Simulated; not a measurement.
The calculation used an electronic-structure code, DFT PBE, scalar-relativistic, plane waves, PAW. All cells share a 420 eV cutoff and Γ-centred k meshes spaced at most about 0.3 Å⁻¹ (about 0.25 or finer for metals, 2π included). No spin polarisation.

Temperature and zero-point effects are left out.

Question: Which of these relaxed structures of WCl₄ is the lowest in energy?
A.

```cif
data_structure
_symmetry_space_group_name_H-M 'Pm-3m'
_symmetry_Int_Tables_number 221
_cell_length_a 4.7274
_cell_length_b 4.7274
_cell_length_c 4.7274
_cell_angle_alpha 90.000
_cell_angle_beta 90.000
_cell_angle_gamma 90.000
_cell_volume 105.65
loop_
_atom_site_label
_atom_site_type_symbol
_atom_site_symmetry_multiplicity
_atom_site_Wyckoff_symbol
_atom_site_fract_x
_atom_site_fract_y
_atom_site_fract_z
_atom_site_occupancy
W1 W 1 b 0.50000 0.50000 0.50000 1
Cl1 Cl 3 c 0.00000 0.50000 0.50000 1
Cl2 Cl 1 a 0.00000 0.00000 0.00000 1
```

B.

```cif
data_structure
_symmetry_space_group_name_H-M 'P31m'
_symmetry_Int_Tables_number 157
_cell_length_a 6.8852
_cell_length_b 6.8852
_cell_length_c 6.6576
_cell_angle_alpha 90.000
_cell_angle_beta 90.000
_cell_angle_gamma 120.000
_cell_volume 273.32
loop_
_atom_site_label
_atom_site_type_symbol
_atom_site_symmetry_multiplicity
_atom_site_Wyckoff_symbol
_atom_site_fract_x
_atom_site_fract_y
_atom_site_fract_z
_atom_site_occupancy
W1 W 1 a 0.00000 0.00000 0.40322 1
Cl1 Cl 3 c 0.30593 0.00000 0.28881 1
Cl2 Cl 1 a 0.00000 0.00000 0.73989 1
```

Answer: B. The other, A, lies 0.40 eV/atom higher. Forms: B P31m; A Pm-3m. Counting Cl atoms around W (those within 1.25 times the shortest such distance or 1.15 times the sum of covalent radii): B has W 4; A has W 6. Both come from invented guesses. Shaken at random and relaxed again, B came back. The lowest form computed isn't among them: it has space group C2/m (No. 12), 29.5 Å³/atom, is reached from a Materials Project cell and lies 0.30 eV/atom below the best shown.

Weakly bound directions are ill-defined at this level, which has no dispersion term (P31m), and this can change margins and order among such cells. Spin–orbit coupling, which can matter for W, is left out. Cells without such a test can be saddle points. Some candidate types were left out of the draw beforehand, so a known form may be missing.
